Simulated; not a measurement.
# K3LaP2S8 — electric field gradients

The cell is a Materials Project structure (computed, not necessarily an observed phase).

Space group P2_1/c (No. 14); a = 9.2925, b = 17.3806, c = 9.7112 Å, β = 90.59°.

```
site  Wyckoff  site symmetry       x       y       z
  K1       4e              1  0.2687  0.5284  0.9881
  K5       4e              1  0.3787  0.7860  0.8719
  K9       4e              1  0.1288  0.2923  0.1179
  La       4e              1  0.2272  0.4868  0.5273
 P17       4e              1  0.9960  0.3987  0.7429
 P21       4e              1  0.5239  0.5990  0.7194
 S25       4e              1  0.3354  0.3441  0.4068
 S29       4e              1  0.5633  0.6252  0.9192
 S33       4e              1  0.9637  0.1247  0.0354
 S37       4e              1  0.0486  0.0152  0.7488
 S41       4e              1  0.5383  0.0185  0.1805
 S45       4e              1  0.3162  0.8699  0.1687
 S49       4e              1  0.2124  0.1151  0.2762
 S53       4e              1  0.8791  0.1718  0.3632
```

One atom of each set is listed.

Method: Kohn–Sham DFT, r2SCAN, plane waves and PAW, scalar-relativistic, 500 eV cutoff, Γ-centred 3×2×3 k-points, Fermi–Dirac smearing 0.02 eV.

V_zz is the principal component of the electric field gradient with the largest magnitude, η = (V_xx − V_yy)/V_zz and C_Q = eQV_zz/h.

K-41: I = 3/2, Q = 73.40 mb; 139La: I = 7/2, Q = 206.0 mb; ³³S: I = 3/2, Q = -69.40 mb. Q values from Pyykkö, Mol. Phys. 116, 1328 (2018).

Problem. Which values are expected at the nuclei?

Solution. 

```csv
site,atoms,first shell,V_zz (10²¹ V/m²),η,C_Q (MHz)
K1,4,"9 S at 3.20–4.00 Å; also 4 P at 3.75–4.13 Å, 1 K at 4.41 Å",-1.17,0.32,-2.08
K5,4,7 S at 3.29–3.66 Å; also 1 S at 4.05 Å,2.04,0.17,3.62
K9,4,9 S at 3.22–3.94 Å; also 1 P at 3.75 Å,1.49,0.88,2.64
La,4,9 S at 2.92–3.41 Å; also 1 P at 3.38 Å,-7.49,0.40,-37.3
P17,4,4 S at 2.02–2.07 Å,-1.51,0.71,–
P21,4,4 S at 2.02–2.08 Å,-1.55,0.91,–
S25,4,1 P at 2.06 Å; also 1 La at 2.92 Å,18.16,0.11,-30.5
S29,4,1 P at 2.02 Å; also 4 K at 3.22–3.31 Å,19.41,0.07,-32.6
S33,4,1 P at 2.07 Å; also 2 La at 3.04–3.12 Å,16.40,0.10,-27.5
S37,4,1 P at 2.07 Å; also 1 La at 3.16 Å,17.43,0.07,-29.2
S41,4,1 P at 2.08 Å; also 2 La at 3.04–3.24 Å,17.60,0.16,-29.5
S45,4,"1 P at 2.06 Å; also 1 La at 2.96 Å, 1 K at 3.29 Å",17.83,0.09,-29.9
S49,4,"1 P at 2.05 Å; also 1 La at 3.00 Å, 1 K at 3.27 Å",17.68,0.18,-29.7
S53,4,1 P at 2.02 Å; also 1 K at 3.20 Å,19.34,0.05,-32.4
```

At S25, S29, S33, S37, S41 and S45 and others V_zz points along its bond to P (within 6°) in each case.

P has no stable isotope with a ground-state quadrupole moment in the table, so no C_Q is given.

Without spin–orbit coupling (the program notes it for La) the gradients can shift by some per cent, and by up to a factor of two, as the program warns.

The run took 3.6 min of wall time (14 min of CPU time) and 7 GiB at its peak, on 4 threads of Intel Xeon Platinum 8259CL CPU @ 2.50GHz (Skylake/Cascade Lake) (x86_64; 4 cores open to the job, memory cap 8.0 GiB, no GPU), a shared host with a load of 0.1 a core.
